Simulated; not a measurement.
SrCo2As2:

```
CELL_PARAMETERS angstrom
-1.99076 1.99076 5.72436
1.99076 -1.99076 5.72436
1.99076 1.99076 -5.72436
ATOMIC_POSITIONS crystal
Sr 0.00000 0.00000 0.00000
As 0.64865 0.64865 0.00000
As 0.35135 0.35135 0.00000
Co 0.25000 0.75000 0.50000
Co 0.75000 0.25000 0.50000
```

The cell is a database's computed one.

Base run:

| Property | Result |
| --- | --- |
| Program | unnamed code |
| Functional | PBEsol |
| Potentials or basis | built-in PAW |
| Cutoff | 420 eV (not typed: the program's choice for these potentials) |
| k mesh | 8 × 8 × 8 |
| Occupations | fermi-dirac, width 0.05 eV |
| Spin | collinear spin, ferromagnetic start |
| Starting moments | [0.0, 0.0, 0.0, 2.5, 2.5] μB |
| Fixed moment | 5 μB |

Its results: pressure 4.8 GPa; site moments Sr +0.15; As +0.17; Co +1.80 μB; largest force 1.435 eV/Å.

**Question.** The run is repeated on the same cell with these changes: fixed moment from 5 μB to 8 μB; moments at the start from [0.0, 0.0, 0.0, 2.5, 2.5] to [0.0, 0.0, 0.0, 4.0, 4.0]. What comes out?

**Answer.** Pressure 15.8 GPa; site moments Sr +0.40; As +0.38; Co +2.41 μB; largest force 2.296 eV/Å.

Caveats: the total moment is fixed, so each spin has its own Fermi level; the PAW data sets come from PBE, with cores solved anew for the run's functional, which leaves a small shift of forces and pressure; forces of over 1 eV/Å show positions far from the minimum, so gaps and moduli don't describe the material at rest; the thresholds are loose for stress.

Of two timed runs behind this (PBEsol single point; inputs of 5 atoms), the shorter needed 22 s of wall time and the longer 23 s, on 2 threads of Intel Xeon Platinum 8259CL (Skylake/Cascade Lake). Launch command: `dft run input.yaml --threads 2 --pin off --max-ram 5632MiB --backend cpu --events-out ev --progress --plain --runs-dir out`. The hosts were shared, and the program was a development build.
